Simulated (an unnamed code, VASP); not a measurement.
# Cr2CdSe4 in two plane-wave programs, part 2 of 2

One calculation is typed for both programs; each brings its own data sets. How far apart do they land? The cell is taken from a series of runs on this material, whose earlier steps may have relaxed, scaled, displaced or heated it; both programs get it as it stands.

VASP 6.6.1 and the unnamed code.

So far: The structure; the unnamed code: relaxation of cell and atoms, BLYP with D3(BJ).

## Step 3: VASP: relaxation of cell and atoms, BLYP with D3(BJ)

Level of this step: BLYP with D3(BJ), spin-polarised from a ferromagnetic start; plane waves and PAW (Cr_pv, Cd, Se) (VASP).

The same cell, functional (in two slightly different forms), mesh and smearing now go to VASP, with its own data sets.

Lines of VASP's logs that name or quote its potential files are left out.

INCAR reads:

```
SYSTEM = Cr2CdSe4
PREC = Accurate
ENCUT = 500
EDIFF = 1E-07
NELM = 200
ISMEAR = 0
SIGMA = 0.01
LREAL = .FALSE.
ALGO = Normal
GGA = B5
ALDAX = 1
AGGAX = 1
AGGAC = 1
ALDAC = 0
IVDW = 12
VDW_S6 = 1
VDW_S8 = 2.6996
VDW_A1 = 0.4298
VDW_A2 = 4.2359
NBANDS = 88
ISPIN = 2
MAGMOM = 2.79 2.79 2.79 2.79 0.01 0.01 -0.05 -0.05 -0.05 -0.05 -0.05 -0.05 -0.05 -0.05
LASPH = .TRUE.
LMAXMIX = 4
LORBIT = 11
LWAVE = .FALSE.
LCHARG = .FALSE.
ISIF = 3
IBRION = 2
NSW = 80
EDIFFG = -0.005
GGA_COMPAT = .FALSE.
NELMIN = 4
KPAR = 4
```

POSCAR reads:

```
Cr2CdSe4
1.0
    0.0000000000      5.3700000000      5.3700000000
    5.3700000000      0.0000000000      5.3700000000
    5.3700000000      5.3700000000      0.0000000000
Cr Cd Se
4 2 8
Direct
    0.6250000000      0.6250000000      0.6250000000
    0.1250000000      0.6250000000      0.6250000000
    0.6250000000      0.6250000000      0.1250000000
    0.6250000000      0.1250000000      0.6250000000
    0.0000000000      0.0000000000      0.0000000000
    0.2500000000      0.2500000000      0.2500000000
    0.3894000000      0.3894000000      0.3894000000
    0.4182000000      0.8606000000      0.8606000000
    0.3894000000      0.3894000000      0.8318000000
    0.8606000000      0.4182000000      0.8606000000
    0.8318000000      0.3894000000      0.3894000000
    0.8606000000      0.8606000000      0.8606000000
    0.3894000000      0.8318000000      0.3894000000
    0.8606000000      0.8606000000      0.4182000000
```

KPOINTS reads:

```
Automatic mesh
0
Gamma
6 6 6
0 0 0
```

PAW data sets: Cr_pv, Cd and Se (PBE family, release 64).

Launch:

```bash
> mpirun -np 4 vasp_std
```

Numbers of over 12 decimals in the logs are rounded to 6 here.

Log:

```text
[banner, memory and clock lines left out]
running    4 mpi-ranks, on    1 nodes
 distrk:  each k-point on    1 cores,    4 groups
 distr:  one band on    1 cores,    1 groups

 POSCAR found type information on POSCAR CrCdSe
 POSCAR found :  3 types and      14 ions
|                                                                             |
|               ----> ADVICE to this user running VASP <----                  |
|                                                                             |
|     You enforced a specific xc type in the INCAR file but a different       |
|     [... a line on the potential file left out ...]
|     I HOPE YOU KNOW WHAT YOU ARE DOING!                                     |
|                                                                             |

 LDA part: xc-table for (Slater(with rela. corr.)+VWN5), standard interpolation
 POSCAR, INCAR and KPOINTS ok, starting setup
 FFT: planning ... GRIDC
 FFT: planning ... GRID_SOFT
 FFT: planning ... GRID
 WAVECAR not read
 entering main loop
       N       E                     dE             d eps       ncg     rms          rms(c)
DAV:   1     0.114811819815E+04    0.11481E+04   -0.58008E+04  6320   0.127E+03
DAV:   2     0.310613742091E+02   -0.11171E+04   -0.10517E+04  6016   0.353E+02
DAV:   3    -0.692229643283E+02   -0.10028E+03   -0.97562E+02  6584   0.108E+02
DAV:   4    -0.719528752850E+02   -0.27299E+01   -0.27200E+01  6352   0.166E+01
DAV:   5    -0.720079454895E+02   -0.55070E-01   -0.55057E-01  7808   0.221E+00    0.244E+01
DAV:   6    -0.717066636893E+02    0.30128E+00   -0.47192E+01  6400   0.387E+01    0.284E+01
DAV:   7    -0.660442356914E+02    0.56624E+01   -0.22370E+01  6272   0.351E+01    0.119E+01
DAV:   8    -0.659298004735E+02    0.11444E+00   -0.25663E+00  6224   0.560E+00    0.511E+00
DAV:   9    -0.658840601895E+02    0.45740E-01   -0.45042E-01  6960   0.329E+00    0.169E+00
DAV:  10    -0.658834198116E+02    0.64038E-03   -0.82916E-02  6256   0.138E+00    0.673E-01
DAV:  11    -0.658828201270E+02    0.59968E-03   -0.74043E-03  7232   0.344E-01    0.288E-01
DAV:  12    -0.658832103087E+02   -0.39018E-03   -0.18933E-03  6368   0.165E-01    0.132E-01
DAV:  13    -0.658832728140E+02   -0.62505E-04   -0.80533E-05  7112   0.370E-02    0.668E-02
DAV:  14    -0.658833010712E+02   -0.28257E-04   -0.38080E-05  6368   0.228E-02    0.246E-02
DAV:  15    -0.658833035650E+02   -0.24938E-05   -0.82834E-06  6640   0.107E-02    0.711E-03
DAV:  16    -0.658833036080E+02   -0.42979E-07   -0.14248E-06  6480   0.327E-03    0.287E-03
DAV:  17    -0.658833036209E+02   -0.12848E-07   -0.23392E-07  5416   0.180E-03
   1 F= -.79147556E+02 E0= -.79147556E+02  d E =-.791476E+02  mag=    12.0000
[...]
2 F= -.79149926E+02 E0= -.79149926E+02  d E =-.237045E-02  mag=    12.0000
[...]
3 F= -.79151334E+02 E0= -.79151334E+02  d E =-.377851E-02  mag=    12.0000
[...]
4 F= -.79151334E+02 E0= -.79151334E+02  d E =-.377780E-02  mag=    12.0000
 curvature:  -0.31 expect dE=-0.676E-05 dE for cont linesearch -0.631E-06
 ZBRENT: accuracy reached
 trial: gam= 0.01475 g(F)=  0.214E-04 g(S)=  0.493E-06 ort =-0.158E-03 (trialstep = 0.926E+00)
 search vector abs. value=  0.199E-04
 bond charge predicted
       N       E                     dE             d eps       ncg     rms          rms(c)
DAV:   1    -0.657863084104E+02    0.12945E-02   -0.79989E-04  5704   0.104E-01    0.312E-02
DAV:   2    -0.657863095513E+02   -0.11409E-05   -0.10927E-04  6320   0.653E-02    0.334E-02
DAV:   3    -0.657862987246E+02    0.10827E-04   -0.17230E-05  6112   0.334E-02    0.101E-02
DAV:   4    -0.657862985249E+02    0.19968E-06   -0.23135E-06  5816   0.368E-03    0.683E-03
DAV:   5    -0.657862985723E+02   -0.47396E-07   -0.37797E-07  5192   0.371E-03
   5 F= -.79151345E+02 E0= -.79151345E+02  d E =-.109547E-04  mag=    12.0000
 trial-energy change:   -0.000011  1 .order   -0.000011   -0.000018   -0.000005
 step:   1.2338(harm=  1.2338)  dis= 0.00024  next Energy=   -79.151346 (dE=-0.121E-04)
 reached required accuracy - stopping structural energy minimisation
```

From OUTCAR (step 3):

```text
ion  position               nearest neighbor table
   1  0.625  0.625  0.625-   8 2.54   9 2.54  10 2.54  11 2.54  13 2.54  14 2.54
   2  0.125  0.625  0.625-   7 2.54  12 2.54  10 2.54   9 2.54  13 2.54  14 2.54
   3  0.625  0.625  0.125-   7 2.54  12 2.54  10 2.54  11 2.54   8 2.54  13 2.54
   4  0.625  0.125  0.625-   7 2.54  12 2.54   9 2.54  11 2.54   8 2.54  14 2.54
   5  0.000  0.000  0.000-   8 2.59  10 2.59  14 2.59  12 2.59
   6  0.250  0.250  0.250-   9 2.59  11 2.59  13 2.59   7 2.59
   7  0.389  0.389  0.389-   2 2.54   3 2.54   4 2.54   6 2.59
   8  0.418  0.861  0.861-   1 2.54   3 2.54   4 2.54   5 2.59
   9  0.389  0.389  0.832-   1 2.54   2 2.54   4 2.54   6 2.59
  10  0.861  0.418  0.861-   1 2.54   2 2.54   3 2.54   5 2.59
  11  0.832  0.389  0.389-   1 2.54   3 2.54   4 2.54   6 2.59
  12  0.861  0.861  0.861-   2 2.54   3 2.54   4 2.54   5 2.59
  13  0.389  0.832  0.389-   1 2.54   2 2.54   3 2.54   6 2.59
  14  0.861  0.861  0.418-   1 2.54   2 2.54   4 2.54   5 2.59

  LATTYP: Found a face centered cubic cell.
 ALAT       =    10.7400000000

 Subroutine GETGRP returns: Found 48 space group operations
 (whereof 24 operations were pure point group operations)

The static configuration has the point symmetry T_d .
 The point group associated with its full space group is O_h .

 Found     16 irreducible k-points:

   k-points           NKPTS =     16   k-points in BZ     NKDIM =     16   number of bands    NBANDS=     88

   dimension x,y,z NGX =    56 NGY =   56 NGZ =   56
   dimension x,y,z NGXF=   112 NGYF=  112 NGZF=  112

   ENCUT  =  500.0 eV  36.75 Ry    6.06 a.u.  13.85 13.85 13.85*2*pi/ulx,y,z

   NELECT =     120.0000    total number of electrons

 k-points in reciprocal lattice and weights: Automatic mesh
   0.00000000  0.00000000  0.00000000       0.005
   0.16666667  0.00000000  0.00000000       0.037
   0.33333333  0.00000000  0.00000000       0.037
   0.50000000  0.00000000  0.00000000       0.019
   0.16666667  0.16666667  0.00000000       0.028
   0.33333333  0.16666667  0.00000000       0.111
   0.50000000  0.16666667  0.00000000       0.111
  -0.33333333  0.16666667  0.00000000       0.111
  -0.16666667  0.16666667  0.00000000       0.056
[...]
-0.33333333  0.33333333  0.16666667       0.111
  -0.33333333  0.50000000  0.16666667       0.056

 Edisp (eV)  -13.36373

 average (electrostatic) potential at core
       1 -72.0056       2 -72.0056       3 -72.0056       4 -72.0056       5 -37.7102
       6 -37.7102       7 -53.8518       8 -53.8518       9 -53.8518      10 -53.8518
      11 -53.8518      12 -53.8518      13 -53.8518      14 -53.8518

 E-fermi :   4.3693

 spin component 1
 k-point     1 :       0.0000    0.0000    0.0000
  band No.  band energies     occupation
    ...
     62       3.3328      1.00000
     63       3.3329      1.00000
     64       4.1481      1.00000
     65       4.1481      1.00000
     66       4.1481      1.00000
     67       6.2074      0.00000
     68       6.2075      0.00000
     69       6.2077      0.00000
     70       6.3556      0.00000
     71       6.5225      0.00000
    ...

 k-point     2 :       0.1667    0.0000    0.0000
  band No.  band energies     occupation
    ...
     62       3.3261      1.00000
     63       3.3440      1.00000
     64       3.8373      1.00000
     65       4.1579      1.00000
     66       4.1579      1.00000
     67       5.6589      0.00000
     68       6.1077      0.00000
     69       6.1078      0.00000
     70       6.2865      0.00000
     71       6.2867      0.00000
    ...

 k-point     3 :       0.3333    0.0000    0.0000
  band No.  band energies     occupation
    ...
     62       3.4830      1.00000
     63       3.4832      1.00000
     64       3.6201      1.00000
     65       4.0852      1.00000
     66       4.0852      1.00000
     67       5.3256      0.00000
     68       5.8060      0.00000
     69       5.8060      0.00000
     70       5.9771      0.00000
     71       5.9773      0.00000
    ...

 k-point     4 :       0.5000    0.0000    0.0000
  band No.  band energies     occupation
    ...
     62       3.5916      1.00000
     63       3.7172      1.00000
     64       3.7173      1.00000
     65       3.8906      1.00000
     66       3.8907      1.00000
     67       5.2214      0.00000
     68       5.6650      0.00000
     69       5.6651      0.00000
     70       5.8574      0.00000
     71       5.8577      0.00000
    ...

 k-point     5 :       0.1667    0.1667    0.0000
  band No.  band energies     occupation
    ...
     62       3.3770      1.00000
     63       3.3770      1.00000
     64       3.6621      1.00000
     65       4.1728      1.00000
     66       4.1729      1.00000
     67       5.4929      0.00000
     68       6.0740      0.00000
     69       6.0741      0.00000
     70       6.1703      0.00000
     71       6.3084      0.00000
    ...

 k-point     6 :       0.3333    0.1667    0.0000
  band No.  band energies     occupation
    ...
     62       3.4553      1.00000
     63       3.4805      1.00000
     64       3.5548      1.00000
     65       4.1244      1.00000
     66       4.1535      1.00000
     67       5.2442      0.00000
     68       5.7149      0.00000
     69       5.7891      0.00000
     70       5.9293      0.00000
     71       6.1417      0.00000
    ...

 Edisp (eV)  -13.36505

  Total       0.01786     0.01786     0.01786    -0.00000    -0.00000     0.00000
  in kB       0.09307     0.09307     0.09307    -0.00000    -0.00000     0.00000
  external pressure =        0.09 kB  Pullay stress =        0.00 kB

  energy-cutoff  :      500.00
  volume of cell :      307.52
      direct lattice vectors                 reciprocal lattice vectors
     0.000000000  5.357294321  5.357294321    -0.093330695  0.093330695  0.093330695
     5.357294321 -0.000000000  5.357294321     0.093330695 -0.093330695  0.093330695
     5.357294321  5.357294321  0.000000000     0.093330695  0.093330695 -0.093330695

 POSITION                                       TOTAL-FORCE (eV/Angst)
 -----------------------------------------------------------------------------------
      6.69662      6.69662      6.69662         0.000000      0.000000      0.000000
      6.69662      4.01797      4.01797         0.000000     -0.000000      0.000000
      4.01797      4.01797      6.69662         0.000000     -0.000000      0.000000
      4.01797      6.69662      4.01797         0.000000     -0.000000      0.000000
      0.00000      0.00000      0.00000         0.000000     -0.000000      0.000000
      2.67865      2.67865      2.67865         0.000000      0.000000      0.000000
      4.17258      4.17258      4.17258        -0.001388     -0.001388     -0.001388
      9.22066      6.85122      6.85122         0.001388     -0.001388     -0.001388
      6.54201      6.54201      4.17258         0.001388      0.001388     -0.001388
      6.85122      9.22066      6.85122        -0.001388      0.001388     -0.001388
      4.17258      6.54201      6.54201        -0.001388      0.001388      0.001388
      9.22066      9.22066      9.22066         0.001388      0.001388      0.001388
      6.54201      4.17258      6.54201         0.001388     -0.001388      0.001388
      6.85122      6.85122      9.22066        -0.001388     -0.001388      0.001388
 -----------------------------------------------------------------------------------
    total drift:                               -0.000000      0.000000      0.000000

  FREE ENERGIE OF THE ION-ELECTRON SYSTEM (eV)
  ---------------------------------------------------
  free  energy   TOTEN  =       -79.1513445350 eV

  energy  without entropy=      -79.1513445350  energy(sigma->0) =      -79.15134454

 reached required accuracy - stopping structural energy minimisation

 total charge
# of ion       s       p       d       tot
------------------------------------------
    1        0.259   6.252   4.098  10.609
    2        0.259   6.252   4.098  10.609
    3        0.259   6.252   4.098  10.609
    4        0.259   6.252   4.098  10.609
    5        0.472   0.342   9.555  10.368
    6        0.472   0.342   9.555  10.368
    7        1.458   2.437   0.035   3.930
    8        1.458   2.437   0.035   3.930
    9        1.458   2.437   0.035   3.930
   10        1.458   2.437   0.035   3.930
   11        1.458   2.437   0.035   3.930
   12        1.458   2.437   0.035   3.930
   13        1.458   2.437   0.035   3.930
   14        1.458   2.437   0.035   3.930
--------------------------------------------------
tot         13.639  45.190  35.785  94.614

 magnetization (x)
# of ion       s       p       d       tot
------------------------------------------
    1        0.033   0.033   2.858   2.924
    2        0.033   0.033   2.858   2.924
    3        0.033   0.033   2.858   2.924
    4        0.033   0.033   2.858   2.924
    5        0.012   0.012  -0.003   0.021
    6        0.012   0.012  -0.003   0.021
    7       -0.003  -0.068   0.010  -0.061
    8       -0.003  -0.068   0.010  -0.061
    9       -0.003  -0.068   0.010  -0.061
   10       -0.003  -0.068   0.010  -0.061
   11       -0.003  -0.068   0.010  -0.061
   12       -0.003  -0.068   0.010  -0.061
   13       -0.003  -0.068   0.010  -0.061
   14       -0.003  -0.068   0.010  -0.061
--------------------------------------------------
tot          0.132  -0.388  11.510  11.255

[... 6 further parts left out ...]
```

The magnetic state follows from one typed start and may not be the lowest. The PAW data sets were made with PBE, which is usual practice but a small mismatch for other functionals. The run keeps the 48 symmetry operations of its start, so it cannot find a distortion of lower symmetry.

## Step 4: Comparison

Known differences besides the potentials themselves: VASP starts from the moments at which the unnamed code ended; the data sets hold 224 valence electrons in the unnamed code (on its default PAW (the set named soft_2) files) and 120 in VASP; the cutoff is 420 eV in the unnamed code and 500 eV in VASP; the unnamed code makes its cores anew for this functional, VASP keeps those of its PBE data sets; VASP's log shows a relativistic correction to its local exchange, the unnamed code's none; site moments are counted in spheres of each program's own size. Total energies have different zeros and are not compared.

Compared:

| quantity | unnamed code | VASP | difference |
| --- | --- | --- | --- |
| volume (Å³) | 306.13 | 307.52 | -0.45 % |
| edge a after relaxation, in the typed setting (Å) | 7.565 | 7.576 | -0.15 % |
| total moment (μB) | 12.00 | 12.00 | 0.00 |
| moment on Cr1 (μB) | 2.79 | 2.92 | -0.13 |
| moment on Cr2 (μB) | 2.79 | 2.92 | -0.13 |
| moment on Cr3 (μB) | 2.79 | 2.92 | -0.13 |
| moment on Cr4 (μB) | 2.79 | 2.92 | -0.13 |
| moment on Se8 (μB) | -0.05 | -0.06 | +0.01 |
| moment on Se7 (μB) | -0.05 | -0.06 | +0.01 |
| moment on Se10 (μB) | -0.05 | -0.06 | +0.01 |
| moment on Se9 (μB) | -0.05 | -0.06 | +0.01 |

## Step 5: Summary of results

| Property | Result |
| --- | --- |
| difference in volume (relaxation of cell and atoms, BLYP with D3(BJ)) | -0.45 % |

In words: The difference in volume is -0.45 % (relaxation of cell and atoms, BLYP with D3(BJ)), within the 1.2 % picked in this series as the mark of a large difference, as far as the stopping tolerances let one tell. The data sets hold unlike numbers of valence electrons (224 in the unnamed code and 120 in VASP), so part of the differences may come from the potentials. Such differences can come from data sets, numerical settings and the points named under the comparisons, not from the functional's error against experiment.

[Lines on the potential files, build, host, timing and source positions are cut from VASP's logs without a mark.]

[Logs are printed without paths, hosts, clocks, repeated set-up lines and the standing remarks that a program may print on its own settings, such as how far it seeks lower states.]

[Hosts, paths, dates, database ids (printed as entryN), source tags and the programs' standing remarks are cut or masked in the printed files.]

[VASP runs that did not converge can be left out without a line of their own.]
